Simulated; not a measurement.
**Band alignment of van der Waals layers**

Plane-wave DFT, PBE (D3 dispersion in the geometry where needed), scalar-relativistic PAW potentials, cutoff 420 eV, no spin-orbit coupling; no spin polarisation. Each layer was relaxed alone in vacuum; layers built from a prototype may never have been made or may have a lower form. Levels count down from the vacuum level.

```tsv
layer	valence top (eV)	conduction bottom (eV)
SnS₂ (P-3m1 as a slab)	6.77	5.19
ZnSe (P4/nmm as a slab, built from a prototype)	5.90	3.57
GaSe (P-6m2 as a slab)	5.83	3.78
InSe (P-6m2 as a slab)	5.99	4.36
```

Task: Line the vacuum levels up. What type is each pair, where do electrons and holes collect, and what gap is left across the pair?

Result:
```tsv
pair	type	electrons	holes	highest valence top to lowest conduction bottom (eV)
SnS₂ / ZnSe	II (staggered)	SnS₂	ZnSe	0.71
SnS₂ / GaSe	II (staggered)	SnS₂	GaSe	0.64
SnS₂ / InSe	II (staggered)	SnS₂	InSe	0.80
ZnSe / GaSe	I (straddling), close call	GaSe	GaSe	2.05
ZnSe / InSe	II (staggered), close call	InSe	ZnSe	1.54
GaSe / InSe	II (staggered), close call	InSe	GaSe	1.47
```

Electrons fall to the conduction band that lies deepest under vacuum, holes rise to the shallowest valence band. Type II parts the carriers (detectors, tunnel transistors once the gap left is small), type I gathers them (emitters), and in type III charge moves over until a dipole builds up, so the rule fails there. It holds best for weak coupling; no stack was computed, and quasiparticle corrections widen the gap of a free layer by about 1 eV or more. A close call has an offset or a gap across the pair under 0.1 eV in size, or puts a carrier in the layer whose edges move out most (as a rule the one with the wider gap) by a margin that the corrections can undo; such pairs can change type.

Spin-orbit coupling, left out, can lift the valence top by a tenth of an eV or more in selenides, tellurides and layers of other heavy elements.

Cost: about 6.6 core-minutes for the runs cited, on Intel Xeon 6975P-C (Granite Rapids), Arm Neoverse V2 (shared hosts).